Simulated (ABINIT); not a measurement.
# MgSe (P6_3mc) in ABINIT: relaxation of cell and atoms with PBEsol

Aim: the relaxation of cell and atoms of MgSe with PBEsol.

Program: ABINIT 10.8.3 (patched build). These are calculated values, not measurements. Logs are shortened: lines on timing, memory, paths and dates and some standing lists are left out, and cuts for length are marked. The log counts tension as positive stress, the text compression.

**1. Starting point**

Symmetry: P6_3mc, No. 186, hexagonal system. Conventional cell: a = 4.221 Å, b = 4.221 Å, c = 6.817 Å, α = 90.00°, β = 90.00°, γ = 120.00°. Se (site symmetry 3m) has 4 Mg at 2.57 to 2.58 Å as nearest neighbours. Mg (site symmetry 3m) has 4 Se at 2.57 to 2.58 Å as nearest neighbours.

The cell comes from a database or a generator and needn't be the stable form of this composition.

**2. Relaxation of cell and atoms, PBEsol**

run.abi reads:

```
# Pseudopotentials
pp_dirpath "./"
pseudos "Se.GGA_PBE-JTH.xml, Mg.GGA_PBE-JTH.xml"

# Structure
acell 3*1.0
rprim
     7.9774168772     0.0000000000     0.0000000000
    -3.9887084387     6.9086456723     0.0000000000
     0.0000000000     0.0000000000    12.8817297676
ntypat 2
znucl 34 12
natom 4
typat 1 1 2 2
xred
     0.3333333333     0.6666666667     0.3766877600
     0.6666666667     0.3333333333     0.8766877600
     0.3333333333     0.6666666667     0.9983122400
     0.6666666667     0.3333333333     0.4983122400
chkprim 0
chksymtnons 0
tolsym 1.0e-6

# Plane-wave basis
ecut 19.0
pawecutdg 38.0
pawxcdev 0

# k points
kptopt 1
ngkpt 7 7 4
nshiftk 1
shiftk 0.0 0.0 0.0

# Exchange and correlation
ixc -116133

# Bands and occupations
nband 20
occopt 3
tsmear 0.00183747

# SCF cycle
nstep 100
tolvrs 1.0e-9

# Output
iomode 3
prtwf 0
prtden 0
prteig 0
prtebands 0
enunit 1

# Relaxation
ionmov 2
ntime 60
tolmxf 0.0002
optcell 2
dilatmx 1.08
ecutsm 0.5
```

Potentials or basis: JTH PAW PBE v2.0.

Started as:

```bash
$ abinit run.abi > log 2>&1
```

run.abo:

```text
.Version 10.8.3 of ABINIT
 Symmetries : space group P6_3 m c (#186); Bravais hP (primitive hexag.)
================================================================================
 Values of the parameters that define the memory need of the present run
     intxc =       0    ionmov =       2      iscf =      17    lmnmax =       8
     lnmax =       4     mgfft =      60  mpssoang =       2    mqgrid =    3861
     natom =       4  nloc_mem =       2    nspden =       1   nspinor =       1
    nsppol =       1      nsym =      12    n1xccc =       1    ntypat =       2
    occopt =       3   xclevel =       2
       mpw =        3580          nfft =       77760          nkpt =          24
 PAW method is used; the additional fine FFT grid is defined by:
   mgfftf=        80    nfftf =    184320
================================================================================
================================================================================

--------------------------------------------------------------------------------
------------- Echo of variables that govern the present computation ------------
--------------------------------------------------------------------------------
 -outvars: echo values of preprocessed input variables --------
            acell      1.0000000000E+00  1.0000000000E+00  1.0000000000E+00 Bohr
              amu      7.89600000E+01  2.43050000E+01
          chkprim           0
      chksymtnons           0
          dilatmx      1.08000000E+00
             ecut      1.90000000E+01 Hartree
           ecutsm      5.00000000E-01 Hartree
           enunit           1
           ionmov           2
              ixc     -116133
         kptrlatt        7    0    0      0    7    0      0    0    4
          kptrlen      5.15269191E+01
            natom           4
            nband          20
            ngfft          36      36      60
          ngfftdg          48      48      80
             nkpt          24
            nstep         100
             nsym          12
            ntime          60
           ntypat           2
           occopt           3
          optcell           2
        pawecutdg      3.80000000E+01 Hartree
         pawxcdev           0
           prtden           0
        prtebands           0
           prteig           0
            prtwf           0
            rprim      7.9774168772E+00  0.0000000000E+00  0.0000000000E+00
                      -3.9887084387E+00  6.9086456723E+00  0.0000000000E+00
                       0.0000000000E+00  0.0000000000E+00  1.2881729768E+01
          spgroup         186
           tolmxf      2.00000000E-04
           tolsym      1.00000000E-06
           tolvrs      1.00000000E-09
           tsmear      1.83747000E-03 Hartree
[... 438 lines left out ...]

 cartesian forces (eV/Angstrom) at end:
    1      0.00000000000000     0.00000000000000     0.00630738114819
    2     -0.00000000000000     0.00000000000000     0.00630738114819
    3     -0.00000000000000    -0.00000000000000    -0.00630738114819
    4      0.00000000000000    -0.00000000000000    -0.00630738114819
 frms,max,avg= 3.6415682E-03 6.3073811E-03   0.000E+00  0.000E+00  1.315E-03 e/A
 length scales=  7.966760414960  7.966760415067 12.858305141026 bohr
              =  4.215828053461  4.215828053517  6.804322046852 angstroms
 Fermi (or HOMO) energy (eV) =   1.37616   Average Vxc (eV)=  -8.44777
 Eigenvalues (   eV  ) for nkpt=  24  k points:
 kpt#   1, nband= 20, wtk=  0.00510, kpt=  0.0000  0.0000  0.0000 (reduced coord)
 -73.90168  -73.90165  -40.84687  -40.84559  -40.84399  -40.84399  -40.84380  -40.84380
 -11.60497  -11.01293   -3.20376   -0.40843   -0.40843    0.03548    0.03548    0.10175
   2.64135    3.93744    6.84204    6.84204
 prteigrs : prtvol=0 or 1, do not print more k-points.

--- !EnergyTerms
iteration_state     : {dtset: 1, itime: 3, icycle: 1, }
comment             : Components of total free energy in Hartree
kinetic             :  1.38431347625427E+01
hartree             :  3.88742099387469E+01
xc                  : -1.49172157436544E+01
Ewald energy        : -6.40410381414515E+01
psp_core            :  3.87516970133923E+00
local_psp           : -1.12354222762338E+02
PAW spherical_terms : -1.15005923929367E+01
internal            : -1.46220554637752E+02
'-kT*entropy'       : -1.65361970380914E-14
total_energy        : -1.46220554637752E+02
total_energy_eV     : -3.97886398934945E+03
...

--- !EnergyTermsDC
iteration_state     : {dtset: 1, itime: 3, icycle: 1, }
comment             : '"Double-counting" decomposition of free energy'
band_energy         : -3.11260385443962E+01
Ewald energy        : -6.40410381414515E+01
psp_core            :  3.87516970133923E+00
xc_dc               : -4.34612043537846E+01
PAW spherical_terms : -1.14674439810802E+01
internal            : -1.46220555319373E+02
'-kT*entropy'       : -1.65361970380914E-14
total_energy_dc     : -1.46220555319373E+02
total_energy_dc_eV  : -3.97886400789730E+03
...

--- !EnergyTermsWithPAWCore
iteration_state     : {dtset: 1, itime: 3, icycle: 1, }
comment             : 'Components of total free energy, including PAW core contributions'
Total energy        : -5.25687498910958E+03
Total energy DC     : -5.25687498979120E+03
Total energy (eV)   : -1.43046855775498E+05
Total energy DC (eV): -1.43046855794046E+05
...

 rms coord change=  8.0030E-05   atom, delta coord (reduced):
     1        0.000000000000      0.000000000000      0.000138616183
     2        0.000000000000      0.000000000000      0.000138616183
     3        0.000000000000      0.000000000000     -0.000138616183
     4        0.000000000000      0.000000000000     -0.000138616183

 Cartesian components of stress tensor (hartree/bohr^3)
  sigma(1 1)= -1.45935207E-06  sigma(3 2)=  0.00000000E+00
  sigma(2 2)= -1.45935218E-06  sigma(3 1)=  0.00000000E+00
  sigma(3 3)=  1.35770670E-06  sigma(2 1)=  7.93419548E-14

-Cartesian components of stress tensor (GPa)         [Pressure=  1.5309E-02 GPa]
- sigma(1 1)= -4.29356203E-02  sigma(3 2)=  0.00000000E+00
- sigma(2 2)= -4.29356233E-02  sigma(3 1)=  0.00000000E+00
- sigma(3 3)=  3.99451101E-02  sigma(2 1)=  2.33432090E-09

== END DATASET(S) ==============================================================
================================================================================

 -outvars: echo values of variables after computation  --------
            acell      7.9667604150E+00  7.9667604151E+00  1.2858305141E+01 Bohr
           etotal     -1.4622055532E+02
            fcart      7.6046616649E-29  2.0977088750E-28  1.2265903441E-04
                      -5.9147368505E-29  5.3662320057E-29  1.2265903441E-04
                      -2.5348872216E-29 -1.2195981831E-28 -1.2265903441E-04
                       8.4496240721E-30 -1.4147338924E-28 -1.2265903441E-04
            rprim      1.0000000000E+00  0.0000000000E+00  0.0000000000E+00
                      -5.0000000001E-01  8.6602540378E-01  0.0000000000E+00
                       0.0000000000E+00  0.0000000000E+00  1.0000000000E+00
           strten     -1.4593520702E-06 -1.4593521751E-06  1.3577066970E-06
                       0.0000000000E+00  0.0000000000E+00  7.9341954785E-14
           xangst     -3.5232266258E-11  2.4340094615E+00  2.5640480193E+00
                       2.1079140267E+00  1.2170047308E+00  5.9662090427E+00
                      -3.5232266258E-11  2.4340094615E+00  6.7918947951E+00
                       2.1079140267E+00  1.2170047308E+00  3.3897337717E+00
             xred      3.3333333333E-01  6.6666666667E-01  3.7682637618E-01
                       6.6666666667E-01  3.3333333333E-01  8.7682637618E-01
                       3.3333333333E-01  6.6666666667E-01  9.9817362382E-01
                       6.6666666667E-01  3.3333333333E-01  4.9817362382E-01
 Calculation completed.
```

Wall time 2.3 min (1 thread of Arm Neoverse V2, shared host); peak memory 0.17 GiB.

Results:

```
Free energy                                           : -3978.8640 eV
Relaxed volume                                        : 26.18 Å³/atom
Relaxed cell                                          : a = 4.216 Å, b = 4.216 Å, c = 6.804 Å, α = 90.00°, β = 90.00°, γ = 120.00°
Space group after relaxing (to 0.05 Å)                : P6_3mc (No. 186)
Energy gained by relaxing                             : 0.1 meV/atom
Ionic steps                                           : 3
Pressure after relaxing                               : 0.0 GPa
Largest force after relaxing                          : 0.006 eV/Å
Band gap on the k mesh                                : 2.54 eV, direct
Valence electrons inside the program's atomic spheres : Se 4.05; Mg 8.21
```

Forces on the atoms (eV/Å):
```
Se   0.000  0.000  0.006
Se   0.000  0.000  0.006
Mg   0.000  0.000 -0.006
Mg   0.000  0.000 -0.006
```

Step by step:
```tsv
step	energy change (eV)	largest force (eV/Å)	pressure (GPa)	volume (Å³)
1	0.0000	0.0113	-0.20	105.20
2	-0.0001	0.0107	-0.17	105.14
3	-0.0004	0.0063	0.02	104.73
```

Final structure:
```yaml
crystal:
  lattice:
    - [4.21583, 0.00000, 0.00000]
    - [-2.10791, 3.65101, 0.00000]
    - [0.00000, 0.00000, 6.80432]
  atoms:
    - { symbol: Se, position: [0.33333, 0.66667, 0.37683] }
    - { symbol: Se, position: [0.66667, 0.33333, 0.87683] }
    - { symbol: Mg, position: [0.33333, 0.66667, 0.99817] }
    - { symbol: Mg, position: [0.66667, 0.33333, 0.49817] }
```

Caveat: the PAW data sets were made with another functional, which shifts forces and pressure a little. As with any semilocal functional, this PBEsol gap is likely too small.
